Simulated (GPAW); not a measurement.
Crystal: MgO.

```xyz
2
Lattice="0.0000 2.0970 2.0970 2.0970 0.0000 2.0970 2.0970 2.0970 0.0000" Properties=species:S:1:pos:R:3 pbc="T T T"
Mg    0.0000    0.0000    0.0000
O     2.0970    2.0970    2.0970
```

The cell is a database's computed one.

* Program: GPAW 26.7.0
* Task: relaxation of cell and atoms
* Functional: RPBE
* Potentials or basis: the program's PAW data sets (release 1.2.1) made for this functional
* Cutoff: 800 eV
* Basis: pw
* k mesh: 11 × 11 × 11
* Occupations: fermi-dirac, width 0.05 eV
* Spin: no spin polarisation

At the start: pressure 12.1 GPa; volume 9.22 Å³/atom.

Task: How do energy, volume and symmetry change on relaxing?

Result: Over 4 steps the energy falls by 25.8 meV/atom and the volume is 9.93 Å³/atom (+7.6 %); space group Fm-3m (No. 225, to 0.05 Å).

The path:
```tsv
step	energy change (eV)	largest force (eV/Å)	pressure (GPa)	volume (Å³)
1	0.0000	0.0000	12.14	18.44
2	-0.0189	0.0000	9.38	18.72
3	-0.0513	0.0000	0.62	19.77
4	-0.0515	0.0000	0.03	19.85
```

Final structure:
```
Mg O
1.0
     0.00000    2.14905    2.14905
     2.14905    0.00000    2.14905
     2.14905    2.14905    0.00000
Mg O
1 1
Direct
  0.00000 0.00000 0.00000
  0.50000 0.50000 0.50000
```

Caveat: the real-space grid changes only in steps as the cell moves.

Cost: the RPBE cell relaxation behind this (2 atoms in its input) took 27 s on one thread of Intel Xeon 6975P-C (Granite Rapids). The host was shared with other jobs, which can slow a run.
